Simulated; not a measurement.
## What is wrong with this input? (AlNi3)

The input below was meant for crystalline AlNi3, with PBE, plane waves and PAW.

```yaml
crystal:
  lattice:
    - [0.0, 2.8018887551, 2.8018887551]
    - [2.8018887551, 0.0, 2.8018887551]
    - [2.8018887551, 2.8018887551, 0.0]
  atoms:
    - { symbol: Al, position: [0.5, 0.5, 0.5] }
    - { symbol: Ni, position: [0.25, 0.25, 0.25] }
    - { symbol: Ni, position: [0.0, 0.0, 0.0] }
    - { symbol: Ni, position: [0.75, 0.75, 0.75] }
basis:
  ecutwfc: 420
kpoints:
  mp_grid: { grid: [14, 14, 14] }
hamiltonian:
  xc: pbe
scf:
  occupations: { method: gaussian, width: 0.1 }
  smearing: 0.1
output:
  forces: true
  stress: true
  eigenvalues: true
```

Command:

```bash
dft run input.yaml --threads 1 --pin off --max-ram 2560MiB --backend cpu --events-out ev --progress --plain --runs-dir out
```

The program printed:

```text
Error: YAML parse error: error: line 19 column 3: unknown field `smearing`, expected one of max_iter, algorithm, n_extra_bands, self_checks, convergence, lower_state_search, omitted_lower_state_checks, lower_solution_reach, mixing, occupations, eigensolver, initial_density, exx
  --> <input>:19:3
   |
17 | scf:
18 |   occupations: { method: gaussian, width: 0.1 }
19 |   smearing: 0.1
   |   ^ unknown field `smearing`, expected one of max_iter, algorithm, n_extra_bands, self_checks, convergence, lower_state_search, omitted_lower_state_checks, lower_solution_reach, mixing, occupations, eigensolver, initial_density, exx
20 | output:
21 |   forces: true
   |
```

Question: Name the fault and the cure.

Answer: The fault is a key that the program doesn't know. The parser takes only the keys that it knows. The cure is the key removed, its setting being given under the right name.

The change to the input:

```diff
 scf:
-  smearing: 0.1
```

Result of the mended run: a pressure of 7.11 GPa, no gap.

The mended run took 9.9 s on 1 thread of Intel(R) Xeon(R) Processor @ 2.70GHz (shared host), peak memory 0.43 GiB.